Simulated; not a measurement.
Compressing YRh: a fit and a missing row

YRh, Pm-3m, a = 3.417 Å. The structure is a COD entry; whether it is the stable form wasn't checked. The program: r2SCAN, PAW, 500 eV, Γ-centred 12×12×12 mesh on 2 atoms, Gaussian smearing 0.10 eV; no spin polarisation. Symmetry fixes shape and atoms, so the cell is only scaled; pressure is positive in compression.

```tsv
V (Å³/atom)	P (GPa)
18.745	?
19.343	3.77
19.941	-0.02
20.540	-3.26
21.138	-6.02
```

Task: Take V0 = 19.941 Å³/atom, count pressures from its P0 = -0.02 GPa, fit the third-order Birch–Murnaghan form to the other rows, and predict the missing pressure.

Result: With the Eulerian strain f = ½[(V0/V)^(2/3) − 1] and y = (P − P0)/[3f(1 + 2f)^(5/2)], the form is the line y = B0 + 1.5 B0 (B0′ − 4) f. Rows (f, y): 0.01025, 117.2; -0.00977, 116.1; -0.01906, 115.6. Means f = -0.006193, y = 116.30; Σ(Δf)² = 0.0004487, ΣΔfΔy = 0.02452; the slope is their ratio. y = 116.6 + 54.65 f GPa, so B0 = 116.6 GPa and B0′ = 4 + 2 × (54.65)/(3 × 116.6) = 4.31. At V = 18.745, f = 0.02105, y = 117.75 and P = 8.22 GPa. The run gave 8.21 GPa, so the fit is 0.01 GPa too high, a small miss on the scale of the series. The form still works here, 33 % of the fitted range beyond its end.

Run time: one of the runs behind this, the r2SCAN cell relaxation (2 atoms in its input), needed 33 s of wall time on one thread of Arm Neoverse V2, with a peak memory of 0.43 GiB. Command: `dft run input.yaml --threads 1 --pin off --max-ram 2560MiB --backend cpu --events-out ev --progress --plain --runs-dir out`. The host was shared, so the time is rough. The program was a development build.
